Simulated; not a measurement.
Sc₂Te₃: field gradients at two levels of theory

Cell: a measured structure from the Crystallography Open Database (COD).

Space group Fddd:1 (No. 70); a = 8.2223, b = 11.6292, c = 24.6085 Å.

| site | Wyckoff | site symmetry | x | y | z |
| --- | --- | --- | --- | --- | --- |
| Sc1 | 16g | ..2 | 0.7500 | 0.7500 | 0.6680 |
| Sc5 | 16g | ..2 | 0.7500 | 0.7500 | 0.9997 |
| Te9 | 16e | 2.. | 0.0041 | 0.2500 | 0.2500 |
| Te13 | 32h | 1 | 0.5001 | 0.7501 | 0.5832 |

One atom of each set is listed; the run and its k-mesh use a cell of 20 atoms with edges of 13.61, 12.97, 7.12 Å.

First run. Computed with an electronic-structure code: DFT, PBE, plane waves and PAW, scalar-relativistic, 420 eV cutoff, Γ-centred 5×5×5 k-points, Fermi–Dirac smearing 0.01 eV.

| site | V_zz (10²¹ V/m²) | η |
| --- | --- | --- |
| Sc1 | -1.02 | 0.70 |
| Sc5 | 1.13 | 0.12 |
| Te9 | 4.47 | 0.48 |
| Te13 | 4.09 | 0.28 |

Second run. The same atoms and settings, except that the functional is r2SCAN, the cutoff is 500 eV and the Fermi–Dirac smearing is 0.05 eV.

Q: Given the first result, estimate the second.

A: 

| site | V_zz | η | change of V_zz |
| --- | --- | --- | --- |
| Sc1 | -1.03 | 0.64 | -0.01 |
| Sc5 | 1.10 | 0.12 | -0.03 |
| Te9 | 4.77 | 0.39 | +0.30 |
| Te13 | 4.37 | 0.28 | +0.28 |

The largest change of V_zz is on Te9, from 4.47 to 4.77. In per cent, |V_zz| changes by +7 on Te (all sites that start above 2). The first run finds no gap above 0.1 eV, the second does.

Without spin–orbit coupling the gradients at and beside Te can be off by some per cent, at some sites by more.
For the first run: With no gap above 0.1 eV, as in a metal, the gradients can converge slowly in k. Semilocal functionals make gaps too small and can close them, so the real compound need not be a metal.
For the second run: With a gap of 0.23 eV under a smearing of 0.05 eV the band edges are partly filled, so small gradients can hang on the smearing and the k-mesh.

Timing: of two timed runs behind this (inputs of 20 atoms), the shorter took 2.7 min of wall time and the longer 5.3 min, on 4 threads of Arm Neoverse N1. Launch command: `dft run input.yaml --threads 4 --pin off --max-ram 8192MiB --backend cpu --events-out ev --progress --plain --runs-dir out`. The hosts were shared, and the program was a development build.
